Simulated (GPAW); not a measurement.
Here is a GPAW 26.7.0 calculation.

Contents of run.py:

```python
import numpy as np
from ase import Atoms
from ase.dft.bandgap import bandgap
from ase.io import write
from ase.units import GPa
from gpaw import GPAW, PW, setup_paths
from gpaw.spinorbit import soc_eigenstates

setup_paths.insert(0, '.')

atoms = Atoms(['Nb', 'C'],
              cell=[[0.0, 2.23455, 2.23455],
                    [2.23455, 0.0, 2.23455],
                    [2.23455, 2.23455, 0.0]],
              scaled_positions=[[0.0, 0.0, 0.0],
                                [0.5, 0.5, 0.5]],
              pbc=True)

calc = GPAW(mode=PW(800),
            xc='PBEsol',
            kpts={'size': (10, 10, 10), 'gamma': True},
            occupations={'name': 'fermi-dirac', 'width': 0.05},
            nbands=19,
            convergence={'density': 1e-05, 'energy': 1e-05},
            maxiter=150,
            txt='gpaw.txt')
atoms.calc = calc
energy = atoms.get_potential_energy()
forces = atoms.get_forces()
stress = atoms.get_stress()
calc.write('gs.gpw')
write('result.traj', atoms)
print(f'Energy: {energy:.6f} eV')
print('Forces (eV/A):')
print(forces.round(4))
print('Stress (GPa):', (stress / GPa).round(3))
print('Fermi level:', round(calc.get_fermi_level(), 4), 'eV')
print(f'Gap: {bandgap(calc)[0]:.4f} eV, direct: {bandgap(calc, direct=True)[0]:.4f} eV')

path = atoms.cell.bandpath('GXWKGLUWLK,UX', npoints=60, eps=1e-4)
bs_calc = calc.fixed_density(kpts=path, symmetry='off', nbands=28,
                             convergence={'bands': 'CBM+6.0', 'eigenstates': 1e-6}, txt='bands.txt')
bs = bs_calc.band_structure()
bs.write('bs.json')
print(f'Gap on the path: {bandgap(bs_calc)[0]:.4f} eV')

soc = soc_eigenstates(bs_calc, theta=54.7, phi=45)
np.savetxt('soc_bands.dat', soc.eigenvalues(), fmt='%.4f')
mesh = soc_eigenstates('gs.gpw', theta=54.7, phi=45)
np.savetxt('soc_mesh.dat', mesh.eigenvalues(), fmt='%.4f')
print('Fermi level with spin-orbit coupling:', round(mesh.fermi_level, 4), 'eV')
```

Potentials or basis: PAW data sets generated in the run's folder for this functional, pw.

Launch:

```sh
$ gpaw-setup -f PBEsol C Nb
$ OMP_NUM_THREADS=1 python run.py
```

Problem. Predict the band gap along the path.

Solution. None (metal or under the smearing width).

Problem. Estimate the pressure.

Solution. -5.7 GPa.

Levels at the corners of the path, in eV from the Fermi level:
```tsv
point	band 13	band 14	band 15	band 16	band 17	band 18	band 19	band 20
Γ	-1.30	-1.30	-1.21	-1.21	-0.17	-0.17	-0.10	-0.10
X	-3.80	-3.80	-1.29	-1.29	-1.15	-1.15	2.06	2.06
W	-4.41	-4.41	-4.25	-4.25	1.61	1.61	1.61	1.61
K	-4.16	-4.16	-3.41	-3.41	-0.25	-0.25	2.55	2.55
Γ	-1.30	-1.30	-1.21	-1.21	-0.17	-0.17	-0.10	-0.10
L	-5.06	-5.06	-5.02	-5.02	2.20	2.20	2.20	2.20
U	-4.16	-4.16	-3.41	-3.41	-0.25	-0.25	2.55	2.55
W	-4.41	-4.41	-4.25	-4.25	1.61	1.61	1.61	1.61
L	-5.06	-5.06	-5.02	-5.02	2.20	2.20	2.20	2.20
K	-4.16	-4.16	-3.41	-3.41	-0.25	-0.25	2.55	2.55
U	-4.16	-4.16	-3.41	-3.41	-0.25	-0.25	2.55	2.55
X	-3.80	-3.80	-1.29	-1.29	-1.15	-1.15	2.06	2.06
```

Caveat: spin-orbit coupling was added after a scalar SCF, so levels and gaps hold it while energy, forces, pressure and moments don't; this program's spin-orbit splittings come out too wide for heavy elements.

The PBEsol band structure behind this (2 atoms in its input) took 26 s of wall time on one thread of Intel Xeon 6975P-C (Granite Rapids). The host was shared with other jobs.
